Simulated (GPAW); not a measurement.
Crystal: TaS2.

```xyz
3
Lattice="3.3500 0.0000 0.0000 -1.6750 2.9012 0.0000 0.0000 0.0000 5.8600" Properties=species:S:1:pos:R:3 pbc="T T T"
Ta    0.0000    0.0000    0.0000
S     1.6750    0.9671    4.3950
S     0.0000    1.9341    1.4650
```

* Program: GPAW 26.7.0
* Task: relaxation of cell and atoms
* Functional: BLYP
* Dispersion: D3(BJ)
* Potentials or basis: PAW data sets generated in the run's folder for this functional
* Cutoff: 600 eV
* Basis: pw
* k mesh: 9 × 9 × 5
* Occupations: fermi-dirac, width 0.05 eV
* Spin: no spin polarisation

At the start: pressure 6.4 GPa; volume 18.98 Å³/atom.

How do energy, volume and symmetry change on relaxing?

Over 37 steps the energy falls by 47.7 meV/atom and the volume is 18.35 Å³/atom (-3.3 %); space group P-3m1 (No. 164, to 0.05 Å).

The path:
```
step  energy change (eV)  largest force (eV/Å)  pressure (GPa)  volume (Å³)
   1              0.0000                1.4597            6.42        56.95
   2             -0.0513                1.0607            3.91        57.39
   3             -0.0980                0.4200           -0.01        58.09
   4             -0.0964                0.2314           -3.79        58.73
   5             -0.0983                0.2040           -3.61        58.66
   6             -0.1018                0.1510           -3.26        58.53
   7             -0.1060                0.0759           -2.74        58.34
   8             -0.1101                0.0159           -2.11        58.10
   9             -0.1133                0.1162           -1.40        57.83
  10             -0.1154                0.2128           -0.69        57.53
  11             -0.1167                0.2909           -0.06        57.25
  12             -0.1182                0.3446            0.43        56.96
  13             -0.1206                0.3611            0.73        56.70
  14             -0.1245                0.3296            0.74        56.47
  15             -0.1298                0.2449            0.44        56.28
  16             -0.1349                0.1118           -0.14        56.13
  17             -0.1381                0.0397           -0.81        55.96
  18             -0.1396                0.1436           -1.14        55.69
  19             -0.1414                0.1627           -0.90        55.29
  20             -0.1425                0.0869           -0.03        54.77
  21             -0.1425                0.0815           -0.01        54.77
  22             -0.1426                0.0712            0.04        54.77
  23             -0.1427                0.0568            0.10        54.77
  24             -0.1428                0.0399            0.18        54.77
  25             -0.1429                0.0223            0.24        54.78
  26             -0.1429                0.0065            0.29        54.80
  27             -0.1430                0.0055            0.31        54.82
  28             -0.1430                0.0129            0.28        54.87
  29             -0.1431                0.0142            0.21        54.92
  30             -0.1431                0.0086            0.08        55.00
  31             -0.1431                0.0026           -0.08        55.08
  32             -0.1431                0.0024           -0.07        55.08
  33             -0.1431                0.0019           -0.07        55.08
  34             -0.1432                0.0013           -0.06        55.07
  35             -0.1432                0.0004           -0.05        55.07
  36             -0.1432                0.0004           -0.04        55.07
  37             -0.1432                0.0013           -0.03        55.06
```

Final structure:
```xyz
3
Lattice="3.3634 0.0000 0.0000 -1.6817 2.9128 0.0000 0.0000 0.0000 5.6202" Properties=species:S:1:pos:R:3 pbc="T T T"
Ta    0.0000    0.0000    0.0000
S     1.6817    0.9709    4.0903
S     0.0000    1.9419    1.5299
```

Caveat: the real-space grid changes only in steps as the cell moves.

Time and hardware: the BLYP+D3(BJ) cell relaxation behind this (3 atoms in its input) took 14 min of wall time on one thread of Arm Neoverse V2. The host was shared with other jobs, which can slow a run.
